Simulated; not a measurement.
**P: the effect of functional**

Slab: P, a slab with vacuum.

```
P
1.0
     3.34813    0.00000    0.00000
     0.00000   35.54068    0.00000
     0.00000    0.00000    4.72293
P
4
Direct
  0.50000 0.97026 0.90785
  0.50000 0.02974 0.09215
  0.00000 0.02974 0.40785
  0.00000 0.97026 0.59215
```

The slab is cut from a database's or a generator's crystal, which needn't be the stable form of the element.

The cell isn't the ideal one: volume scaled by 1.06.

Alike in all runs:

| Property | Result |
| --- | --- |
| Program | unnamed code |
| Task | single point |
| Potentials or basis | all-electron LAPW, scalar-relativistic |
| Basis error allowed | 0.002 eV/atom |
| k mesh | 8 × 1 × 6 |
| Occupations | fermi-dirac, width 0.05 eV |
| Spin | no spin polarisation |

```tsv
functional	cutoff	gap on the mesh (eV)	largest force (eV/Å)
LDA	212 eV (chosen from the basis error)	?	?
PBEsol	211 eV (chosen from the basis error)	0.92	0.31
r2SCAN	211 eV (chosen from the basis error)	1.15	0.37
```

Task: What does the run with functional LDA give?

Result: gap on the mesh 0.88 eV; largest force 0.41 eV/Å.

A k mesh can miss the band edges.

Wall-clock times with 4 atoms in the input: LDA single point, 23 s on 2 threads of Arm Neoverse V2; r2SCAN single point, 26 s on 2 threads of Arm Neoverse V2; PBEsol single point, 28 s on 2 threads of Arm Neoverse V1. This isn't a like-for-like benchmark. The hosts were shared with other jobs. The program was a development build.
